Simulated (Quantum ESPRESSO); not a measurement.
Crystal: TiClO.

```
Ti Cl O
1.0
     3.38000    0.00000    0.00000
     0.00000    3.79000    0.00000
     0.00000    0.00000    8.03000
Ti Cl O
2 2 2
Direct
  0.50000 0.00000 0.87800
  0.00000 0.50000 0.12200
  0.00000 0.00000 0.68000
  0.50000 0.50000 0.32000
  0.00000 0.00000 0.06500
  0.50000 0.50000 0.93500
```

| Item | Value |
| --- | --- |
| Program | Quantum ESPRESSO 7.5 |
| Task | single point |
| Functional | PBE |
| Potentials or basis | SSSP 1.3 efficiency PBE |
| Cutoff | 748 eV |
| Density cutoff | 5987 eV |
| k mesh | 8 × 7 × 4 |
| Occupations | fermi-dirac, width 0.05 eV |
| Spin | no spin polarisation |

On this cell: pressure 2.1 GPa; largest force 1.685 eV/Å; band gap on the k mesh none (metal or under the smearing width).

The same run follows on a disturbed copy (atoms moved at random, drawn with an rms of 0.05 Å):

```xyz
6
Lattice="3.3800 0.0000 0.0000 0.0000 3.7900 0.0000 0.0000 0.0000 8.0300" Properties=species:S:1:pos:R:3 pbc="T T T"
Ti    1.6945    0.0200    7.0458
Ti    0.0307    1.9123    0.9546
Cl   -0.0580    0.0139    5.5036
Cl    1.6996    1.8855    2.5778
O    -0.0095    0.0231    0.4982
O     1.6655    1.9156    7.5258
```

**Question.** What changes?

**Answer.** The energy (extrapolated to zero smearing) moves by +7.8 meV/atom; pressure 3.0 GPa; largest force 2.321 eV/Å; band gap on the k mesh none (metal or under the smearing width).

Forces on the atoms (eV/Å):
```
Ti  -0.507  0.006  2.265
Ti  -0.171  0.046 -1.244
Cl   0.554  0.000 -1.994
Cl   0.069  0.022  0.996
O   -0.039 -0.073 -0.086
O    0.094 -0.001  0.062
```

Stress tensor (GPa, compression positive):
```
 0.46 -0.01 -1.43
-0.01  1.35  0.07
-1.43  0.07  7.21
```

Caveats: the cell's inner coordinates are idealised or old, which leaves forces on the atoms; semilocal functionals often make such compounds metallic where correlation or magnetic order opens a gap, which also shifts bond lengths; this functional lacks dispersion, which binds the layers, so the pressure and a relaxed spacing across them are unreliable (some runs).

Timing: of two timed runs behind this (PBE single point; inputs of 6 atoms), the shorter took 1.8 min of wall time and the longer 3.7 min, on 2 MPI ranks of Arm Neoverse V1. Launch command: `OMP_NUM_THREADS=1 mpirun -n 2 pw.x -nk 2 -in pw.in > pw.out`. The hosts were shared with other jobs.
